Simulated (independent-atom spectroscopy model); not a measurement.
# Microprobe k-ratios of KAuF₄

Material: KAuF₄, density 5.08 g/cm³ (from a cell in the Crystallography Open Database). k-ratios are calculated against notional pure-element standards by Monte Carlo with 8000 tracks; absorption is included, secondary fluorescence is not, and H to Be give no line. Absorption of lines under 1 keV comes from tables that are poor there, so their k-ratios are uncertain by tens of per cent; lines near an edge of the matrix are ill-defined too.

Beam 15 keV at normal incidence, take-off angle 40°.

```
 line  mass share (%)  k-ratio  k / mass fraction  escaping fraction  mean depth (nm)
 K Kα            12.5    0.114               0.91               0.76              320
Au Mα            63.1    0.551               0.87               0.79              350
 F Kα            24.3    0.108               0.44               0.27              380
```

Run: 0.56 s of CPU time on 1 thread of Intel(R) Xeon(R) Processor @ 2.60GHz (shared host), peak memory 0.87 GiB. The time includes the standards where they had not yet been cached.
